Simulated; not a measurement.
The system is VRu.

```
Ru V
1.0
     2.99000    0.00000    0.00000
     0.00000    2.99000    0.00000
     0.00000    0.00000    2.99000
Ru V
1 1
Direct
  0.00000 0.00000 0.00000
  0.50000 0.50000 0.50000
```

Base run:

```yaml
Program: an electronic-structure code
Functional: PBEsol
Potentials_or_basis: built-in PAW
Cutoff: "420 eV (not typed: the program's choice for these potentials)"
k_mesh: 8 × 8 × 8
Occupations: fermi-dirac, width 0.05 eV
Spin: collinear spin, ferromagnetic start
Starting_moments: "[2.0, 4.0] μB"
Fixed_moment: 6 μB
```

Its results: pressure 52.9 GPa; site moments Ru +2.31; V +2.59 μB.

Task: The run is repeated on the same cell with these changes: fixed moment from 6 μB to 0.8 μB; moments at the start from [2.0, 4.0] to [0.27, 0.53]. What comes out?

Result: Pressure -3.8 GPa; site moments Ru -0.01; V +0.71 μB.

Caveats: the total moment is fixed, so each spin has its own Fermi level; the PAW data sets come from PBE, with cores solved anew for the run's functional, which leaves a small shift of forces and pressure; the thresholds are loose for stress; the pressure on the cell as given is tens of GPa (some runs).

Run times: of two timed runs behind this (PBEsol single point; inputs of 2 atoms), the shorter took 0.59 s of wall time and the longer 0.84 s, on 2 threads of AMD EPYC 9R45 (Zen 5). The hosts were shared, so the times are rough. The program was a development build.
